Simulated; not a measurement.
CuO (Tenorite):

```xyz
4
Lattice="2.3418 -1.7113 0.0000 2.3418 1.7113 0.0000 -0.8500 0.0000 5.0579" Properties=species:S:1:pos:R:3 pbc="T T T"
Cu    0.7459   -0.8557    2.5289
Cu    1.1709    0.8557    0.0000
O     1.7043    0.2793    3.7934
O     2.1293   -0.2793    1.2645
```

```yaml
Program: an electronic-structure code
Task: relaxation of cell and atoms
Functional: PBEsol
Potentials_or_basis: all-electron LAPW, scalar-relativistic
Basis_error_allowed: 0.002 eV/atom
k_mesh: 10 × 10 × 5
Occupations: fermi-dirac, width 0.05 eV
Spin: no spin polarisation
```

At the start: volume 10.13 Å³/atom.

Question: How do energy, volume and symmetry change on relaxing?

Answer: Over 11 steps the energy falls by 36.5 meV/atom and the volume is 10.67 Å³/atom (+5.2 %); space group P4_2/mmc (No. 131, to 0.05 Å).

Step by step:
| step | energy change (eV) | largest force (eV/Å) | volume (Å³) |
| --- | --- | --- | --- |
| 1 | 0.0000 | 0.3583 | 40.54 |
| 2 | -0.0233 | 0.2948 | 40.66 |
| 3 | -0.0767 | 0.0010 | 41.28 |
| 4 | -0.1093 | 0.0668 | 42.09 |
| 5 | -0.1313 | 0.0312 | 41.86 |
| 6 | -0.1443 | 0.0042 | 42.66 |
| 7 | -0.1447 | 0.0008 | 42.66 |
| 8 | -0.1447 | 0.0002 | 42.66 |
| 9 | -0.1461 | 0.0004 | 42.66 |
| 10 | -0.1462 | 0.0019 | 42.67 |
| 11 | -0.1462 | 0.0019 | 42.67 |

Final structure:
```yaml
crystal:
  lattice:
    - [2.04185, -2.04650, 0.16017]
    - [2.04185, 2.04650, 0.16017]
    - [-0.39521, 0.00000, 5.07439]
  atoms:
    - { symbol: Cu, position: [0.50000, 0.00000, 0.50000] }
    - { symbol: Cu, position: [0.00000, 0.50000, 0.00000] }
    - { symbol: O, position: [0.50007, 0.49993, 0.75000] }
    - { symbol: O, position: [0.49993, 0.50007, 0.25000] }
```

Caveat: the run has no spin polarisation.

Time and hardware: the PBEsol cell relaxation behind this (4 atoms in its input) took 5.5 min of wall time on 2 threads of Arm Neoverse V2, with a peak memory of 1 GiB. Command: `dft run input.yaml --threads 2 --pin off --max-ram 8192MiB --backend cpu --events-out ev --progress --plain --runs-dir out`. The host was shared with other jobs. The program was a development build.
